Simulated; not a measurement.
# YB₂ on a mismatched substrate

The calculation used DFT PBEsol, scalar-relativistic, plane waves, PAW. (420 eV cutoff, 15×15×12 k-mesh, Gaussian smearing of 0.10 eV, no spin polarisation)

Starting point, cell and atoms relaxed:

```xyz
3
Lattice="3.2725 0.0000 0.0000 -1.6363 2.8341 0.0000 0.0000 0.0000 3.8258" Properties=species:S:1:pos:R:3 pbc="T T T"
Y     0.0000    0.0000    0.0000
B     0.0000    1.8894    1.9129
B     1.6363    0.9447    1.9129
```

The a-b plane is strained alike in both directions, as on a substrate, while c and the atoms relax within the symmetry that the strain leaves. Stress is positive in compression; energies are free energies at the smearing used, per atom. In a metal the modulus and the response of c depend on the k mesh and the smearing, and in simple metals such as Al they can be off by tens of per cent.

```
strain (%) c (Å)  σ in plane (GPa)  ΔE (meV/atom)
      -6.0  3.9550             26.82         111.28
      -4.0  3.9084             17.14          47.96
      -2.0  3.8666              8.05          11.58
      +0.0  3.8258             -0.02           0.00
      +2.0  3.7892             -7.33          11.06
      +4.0  3.7571            -13.93          43.17
      +6.0  3.7264            -19.68          94.35
```

Problem. Get the biaxial modulus twice, from the stresses and from the energies of the innermost pair.

Solution. From stress: M = −Δσ/Δε = (8.05 − (-7.33)) / 0.040 = 384 GPa. Two in-plane directions each store σε/2, so the energy density is Mε²: M = (mean ΔE)/(V ε²) = 11.32 meV / (11.828 Å³ × 0.020²) × 0.16022 GPa Å³/meV = 383 GPa. The two agree.

Problem. How well does Mε², with M from the stresses, predict the outermost points?

Solution. 102.1 meV predicted against 111.3 computed at -6.0 %; 102.1 meV predicted against 94.3 computed at +6.0 %. Compression costs more than stretching, the usual sign of bonds that stiffen as they shorten.

Problem. How does c respond, and up to what thickness can a film with 1 % or 2 % misfit stay coherent on a thick substrate?

Solution. c answers with ε_c = −0.51 ε. In an isotropic solid that ratio is 2ν/(1 − ν), so ν = r/(2 + r) = 0.20. A film of thickness h stores Mε²h per area, 38.4 mJ/m² per nm at 1 %. The Matthews–Blakeslee balance for pure edge misfit dislocations, h = b/(8πf(1 + ν)) × (ln(h/b) + 1), with b taken as the in-plane vector a = 3.27 Å, solved by iteration, gives 3.7 nm at f = 1 % and 1.3 nm at 2 %. This is an isotropic estimate in which the moduli cancel; the real Burgers vector, glide system, anisotropy and slow kinetics can shift it by a factor of a few, mostly upward.

Wall times with 3 atoms in the input, where recorded: PBEsol single point, 6.5 s; PBEsol cell relaxation (6 runs), 23 to 31 s each. They ran on one thread (processor not recorded). Launch command: `dft run input.yaml --threads 1 --pin off --max-ram 1331MiB --backend cpu --events-out ev --progress --plain --runs-dir out`. The times give a sense of scale, and aren't a controlled comparison. The program was a development build.
